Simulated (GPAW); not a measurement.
Input of a GPAW 26.7.0 run:

File run.py:

```python
import numpy as np
from ase.dft.bandgap import bandgap
from ase.io import read, write
from ase.units import GPa
from gpaw import GPAW, PW, setup_paths
from gpaw.spinorbit import soc_eigenstates

setup_paths.insert(0, '.')

atoms = read('POSCAR')

calc = GPAW(mode=PW(600),
            xc='PBEsol',
            kpts={'size': (8, 8, 8), 'gamma': True},
            occupations={'name': 'fermi-dirac', 'width': 0.05},
            nbands=34,
            convergence={'density': 1e-05, 'energy': 1e-05},
            maxiter=150,
            txt='gpaw.txt')
atoms.calc = calc
energy = atoms.get_potential_energy()
forces = atoms.get_forces()
stress = atoms.get_stress()
calc.write('gs.gpw')
write('result.traj', atoms)
print(f'Energy: {energy:.6f} eV')
print('Forces (eV/A):')
print(forces.round(4))
print('Stress (GPa):', (stress / GPa).round(3))
print('Fermi level:', round(calc.get_fermi_level(), 4), 'eV')
print(f'Gap: {bandgap(calc)[0]:.4f} eV, direct: {bandgap(calc, direct=True)[0]:.4f} eV')

path = atoms.cell.bandpath('GXYSGZS1NPY1Z,XP', npoints=80, eps=1e-4)
bs_calc = calc.fixed_density(kpts=path, symmetry='off', nbands=50,
                             convergence={'bands': 'CBM+6.0', 'eigenstates': 1e-6}, txt='bands.txt')
bs = bs_calc.band_structure()
bs.write('bs.json')
print(f'Gap on the path: {bandgap(bs_calc)[0]:.4f} eV')

soc = soc_eigenstates(bs_calc, theta=90, phi=45)
np.savetxt('soc_bands.dat', soc.eigenvalues(), fmt='%.4f')
mesh = soc_eigenstates('gs.gpw', theta=90, phi=45)
np.savetxt('soc_mesh.dat', mesh.eigenvalues(), fmt='%.4f')
print('Fermi level with spin-orbit coupling:', round(mesh.fermi_level, 4), 'eV')
```

Contents of POSCAR:

```
TaP
1.0
   -1.6624996000      1.6624996000      5.7006965200
    1.6624996000     -1.6624996000      5.7006965200
    1.6624996000      1.6624996000     -5.7006965200
Ta P
2 2
Direct
    0.7495844200      0.7495844200      0.0000000000
    0.4995844200      0.9995844200      0.5000000000
    0.1664175700      0.1664175700      0.0000000000
    0.9164175700      0.4164175700      0.5000000000
```

Potentials or basis: PAW data sets generated in the run's folder for this functional, pw.

Launch:

```console
$ gpaw-setup -f PBEsol P Ta
$ OMP_NUM_THREADS=1 python run.py
```

Predict the band gap along the path.

0.03 eV.

What does it give for the largest force?

0.015 eV/Å.

What does it give for the pressure?

-3.5 GPa.

What does it give for the band gap on the k mesh?

None (metal or under the smearing width).

Levels at the corners of the path, in eV from the Fermi level:
```
point  band 32  band 33  band 34  band 35  band 36  band 37  band 38  band 39  band 40  band 41
    Γ    -2.01    -1.65    -1.65    -1.54    -1.54     1.04     1.04     1.97     1.97     2.54
    X    -3.19    -1.03    -1.03    -0.89    -0.89     3.27     3.27     3.39     3.39     3.50
    Y    -3.17    -1.06    -1.06    -0.92    -0.92     3.03     3.03     3.21     3.21     3.41
    S    -2.48    -1.88    -1.82    -0.31    -0.07     0.05     0.14     1.85     1.93     2.43
    Γ    -2.01    -1.65    -1.65    -1.54    -1.54     1.04     1.04     1.97     1.97     2.54
    Z    -2.98    -0.86    -0.86    -0.86    -0.86     1.45     1.45     1.45     1.45     2.74
   S1    -2.48    -1.88    -1.82    -0.31    -0.07     0.05     0.14     1.85     1.93     2.43
    N    -2.34    -1.78    -1.78    -0.30    -0.30     0.15     0.15     1.47     1.47     2.52
    P    -3.17    -1.08    -1.07    -0.91    -0.75     3.25     3.35     3.35     3.39     3.48
   Y1    -3.17    -1.06    -1.06    -0.92    -0.92     3.03     3.03     3.21     3.21     3.41
    Z    -2.98    -0.86    -0.86    -0.86    -0.86     1.45     1.45     1.45     1.45     2.74
    X    -3.19    -1.03    -1.03    -0.89    -0.89     3.27     3.27     3.39     3.39     3.50
    P    -3.17    -1.08    -1.07    -0.91    -0.75     3.25     3.35     3.35     3.39     3.48
```

Caveat: spin-orbit coupling was added after a scalar SCF, so levels and gaps hold it while energy, forces, pressure and moments don't; this program's spin-orbit splittings come out too wide for heavy elements; the program warned that so skewed a cell can give wrong results.

Cost: the PBEsol band structure behind this (4 atoms in its input) took 9.4 min (wall time) on one thread of Arm Neoverse V1. The host was shared with other jobs.
